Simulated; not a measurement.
## From NaAlSi to NaAlGe

```
Na Si Al
1.0
     4.09448    0.00000    0.00000
     0.00000    4.09448    0.00000
     0.00000    0.00000    7.30300
Na Si Al
2 2 2
Direct
  0.25000 0.25000 0.61800
  0.75000 0.75000 0.38200
  0.25000 0.25000 0.21700
  0.75000 0.75000 0.78300
  0.75000 0.25000 0.00000
  0.25000 0.75000 0.00000
```

Method: PBE, PAW datasets, plane waves to 420 eV, 8×8×5 Γ-centred mesh, fermi-dirac occupations of width 0.100 eV. Spin: none. Single points at fixed atoms.

Now every Si is replaced by Ge on the same fractional sites, and the cell goes from 20.41 to 22.53 Å³ an atom (a = 4.232 Å, b = 4.232 Å, c = 7.548 Å, α = 90.00°, β = 90.00°, γ = 90.00°; 8×8×5 Γ-centred mesh, fermi-dirac occupations of width 0.037 eV).

Task: How do gap, charges, pressure and binding respond?

Result: The runs give:

```json
{"quantity": "pressure (GPa)", "NaAlSi": "0.5", "NaAlGe": "-1.8"}
{"quantity": "formation energy (eV/atom)", "NaAlSi": "-0.086", "NaAlGe": "-0.181"}
```

Mean Bader charges in e: Si -2.31 becomes Ge -1.99; Na +0.78 → +0.78, Al +1.53 → +1.20. Ge is more electronegative than Si (Pauling 2.01 against 1.90), in the same group; its site ends 0.33 e more positive, which electronegativity alone doesn't explain, and the Al atoms together take up most of the change. Neither shows a clear gap on its mesh.

Origins: NaAlSi, a known structure type with other elements put in, at an estimated volume; NaAlGe, a database entry at a slightly scaled volume. An invented cell need not be a known compound.

Caveats: atoms and cells are not relaxed; pressure is positive in compression; a dash marks a value that doesn't apply or isn't given.

Timing: of two timed runs behind this (inputs of 6 atoms), the shorter took 65 s of wall time and the longer 75 s, on one thread (processor not recorded). Launch command of the longer: `dft run input.yaml --threads 1 --pin off --max-ram 2560MiB --backend cpu --events-out ev --progress --plain --runs-dir out`. The program was a development build.
